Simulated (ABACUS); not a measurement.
Runs of ABACUS 3.10.1 on SiC (Moissanite 3C). Symmetry: F-43m, No. 216, cubic system. Conventional cell: a = 4.358 Å, b = 4.358 Å, c = 4.358 Å, α = 90.00°, β = 90.00°, γ = 90.00°. Around Si (site symmetry -43m) lie 4 C at 1.89 Å. C (site symmetry -43m) has 4 Si at 1.89 Å as nearest neighbours. 

| task | potentials or basis | cell | gap on the mesh (eV) | pressure (GPa) | V0 of scaled cells (Å³/atom) | B0 (GPa) |
| --- | --- | --- | --- | --- | --- | --- |
| single point | PseudoDojo NC SR 0.4.1 PBE standard, DZP LCAO (the cutoffs set its grid) | atoms moved at random, drawn with an rms of 0.05 Å | 1.04 | 7.9 | - | - |
| single point | PseudoDojo NC SR 0.4.1 PBE standard, DZP LCAO (the cutoffs set its grid) | as given | 1.37 | (b) | - | - |
| single point | PseudoDojo NC SR 0.4.1 PBE standard, TZDP LCAO (the cutoffs set its grid) | as given | 1.38 | (a) | - | - |
| equation of state | PseudoDojo NC SR 0.4.1 PBE standard, TZDP LCAO (the cutoffs set its grid) | as given | - | - | 10.51 | 211 |
| equation of state | PseudoDojo NC SR 0.4.1 PBE standard, DZP LCAO (the cutoffs set its grid) | as given | - | - | 10.70 | 201 |

Alike in all rows: level PBE; no spin polarisation; k mesh 10 × 10 × 10; cutoff (eV) 1361; smearing fermi-dirac 0.05 eV.

Question: Estimate the missing entries.

Answer: (a) 3.5; (b) 7.2.

Caveats: the atomic orbitals were generated for these runs and aren't a published set; the basis of atomic orbitals isn't converged, which shifts pressures, moduli and gaps.

A k mesh can miss the band edges.

Wall-clock times with 2 atoms in the input: PBE single point (3 runs), 3.5 to 9.2 s each; PBE equation of state (2 runs), 24 to 59 s each. They ran on 4 MPI ranks of AMD EPYC 7B13 (Zen 3). Launch command: `OMP_NUM_THREADS=1 mpirun -np 4 abacus > log`. The times give a sense of scale, and aren't a controlled comparison. The hosts were shared with other jobs, which can slow a run.
